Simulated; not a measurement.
**Does AlGaAs2 in R3m form from AlAs and GaAs?**

Plane-wave DFT with scalar-relativistic PAW potentials, cutoff 420 eV, Γ-centred meshes chosen by cell and gap, Gaussian smearing with energies taken to zero width. Every cell was relaxed (cell and atoms) in a run of its own, within the symmetry of its start. Functional: PBE.

The ternary relaxed to R3m, 4 atoms in the computed cell, a = 4.057 Å, c = 19.872 Å; sites (symmetry × multiplicity) Al 3m × 3, Ga 3m × 3, As 3m × 3 + 3m × 3.

Total energies hold large constants for each element; a whole number of eV per atom of each element is taken off below, which cancels in a balanced reaction.

| compound | lowest structure computed | structures tried | V (Å³/atom) | gap on mesh (eV) | E (eV per formula unit, common shift removed) |
| --- | --- | --- | --- | --- | --- |
| AlGaAs2 | R3m | 3 | 23.61 | 0.68 | -1.4656 |
| AlAs | F-43m | 7 | 23.49 | 1.50 | -0.6144 |
| GaAs | F-43m | 7 | 23.71 | 0.16 | -0.8596 |

Q: Balance the reaction and work out its energy at 0 K.

A: The balance is AlAs + GaAs → AlGaAs2. ΔE = 0.008 eV per formula unit, 2.1 meV/atom, and the volume changes by 0.0 %. This form of the ternary lies above these binaries, so at 0 K it is at best metastable, by at least this much: a few tens of meV per atom are within reach of entropy at synthesis temperatures (k_BT is 86 meV at 1000 K), though mixing entropy favours a disordered solid solution, not this ordered cell. Against the elements it is bound by 0.42 eV/atom, many times the size of this reaction energy: the binaries together are bound more strongly still, and stability is decided by the small difference. A lower form of a binary that wasn't tried would raise the value, and a lower form of the ternary would lower it.

Run times: 6 timed runs behind this took 1.9 to 58 s of wall time each (median 11 s), on 1 to 4 threads of various Arm Neoverse and Intel Xeon processors (where recorded). Launch command of the longest: `dft run input.yaml --threads 4 --pin off --max-ram 9216MiB --backend cpu --events-out ev --progress --plain --runs-dir out`. Some hosts were shared, and the program was a development build.
